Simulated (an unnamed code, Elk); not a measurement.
**Code against code: ScAg (Pm-3m)**

```
CELL_PARAMETERS angstrom
3.41200 0.00000 0.00000
0.00000 3.41200 0.00000
0.00000 0.00000 3.41200
ATOMIC_POSITIONS crystal
Sc 0.50000 0.50000 0.50000
Ag 0.00000 0.00000 0.00000
```

Cell and positions are as listed in the database, not relaxed. Both programs use PBEsol, scalar-relativistic bands, a 8×8×8 mesh for the density and a 16×16×16 mesh for the levels. Elk 11.2.3 with local patches: APW+lo, RKmax 7.5, extra and conduction local orbitals on the fine mesh. The unnamed code: LAPW with a basis error target of 1 meV/atom.

Question: How do the interband spectra along x compare, as means of ε₂ over windows of 3 eV (independent particles; Gaussian lines of σ = 0.15 eV in the unnamed code, Lorentzian lines of half width 0.14 eV in Elk)?

Answer: 

```
window (eV)   Elk  unnamed  unnamed/Elk
     3 to 6  7.27    7.49        1.03
     6 to 9  3.93    3.93        1.00
    9 to 12  0.83    0.76        0.92
   12 to 15  0.77    0.75        0.98
   15 to 18  0.75    0.74        1.00
```

Lorentzian tails move some weight between windows, most of all next to a gap or a strong peak.

Question: And the Drude plasma energy along x?

Answer: Elk's sum at the mesh points (smearing 0.14 eV) gives 4.84 eV, the unnamed code's at the mesh points (smearing 0.027 eV) 4.38 eV, and a sum over the unnamed code's slopes with each state quadratic over its cell 4.89 eV. Sums at mesh points hang on mesh and smearing, so their spread is mostly sampling and not basis.

Known limits: filled d bands lie too high at this level, so their transitions start too early; these sums move with the mesh, by several per cent and more for small sheets.

Wall time of the runs with 2 atoms in the input: PBEsol band structure in the unnamed code, 69 s on one thread of Intel Xeon Platinum 8488C (Sapphire Rapids). The times give a sense of scale. The hosts were shared with other jobs. The unnamed code was a development build.
